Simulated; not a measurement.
**HfCo across functionals**

```yaml
crystal:
  lattice:
    - [3.16400, 0.00000, 0.00000]
    - [0.00000, 3.16400, 0.00000]
    - [0.00000, 0.00000, 3.16400]
  atoms:
    - { symbol: Hf, position: [0.50000, 0.50000, 0.50000] }
    - { symbol: Co, position: [0.00000, 0.00000, 0.00000] }
```

Atoms are numbered in the order listed.

The conventional cell has a = 3.164 Å, b = 3.164 Å, c = 3.164 Å, α = 90.00°, β = 90.00°, γ = 90.00°. Around Hf (atom 1) lie 8 Co at 2.74 Å. Co (atom 2) has 8 Hf at 2.74 Å as nearest neighbours.

The cell is COD entry 1525530, as deposited and not checked against the literature; nothing was relaxed.

Other magnetic orders may lie lower; this is the state that the run reached.

No spin–orbit coupling, which matters for the heavy atoms here.

One fixed cell is solved with several functionals by all-electron LAPW, scalar-relativistically. A positive pressure means that the functional wants a larger cell.

Where a moment collapses, the differences mix the magnetic state with the setting.

Sampling and basis: a Γ-centred 13×13×13 k mesh, Fermi–Dirac smearing of 0.08 eV, basis error target 0.5 meV/atom, spin-polarised from start moments Co2 2 μB.

```tsv
setting	P (GPa)	spin moment on Co2 (μB)	lowest spin-up level at Γ above −25 eV, from the valence-band top or, without a gap, the Fermi level (eV)
PBE	0.42	0.99	-11.88
LDA (moment collapsed)	-13.69	0.00	-11.91
PBEsol	-6.83	0.84	-11.83
r²SCAN	1.01	1.43	-12.07
```

Cost: 4 timed runs behind this (inputs of 2 atoms) took 89 s to 2.2 min of wall time each, on one thread (processor not recorded). The program was a development build.
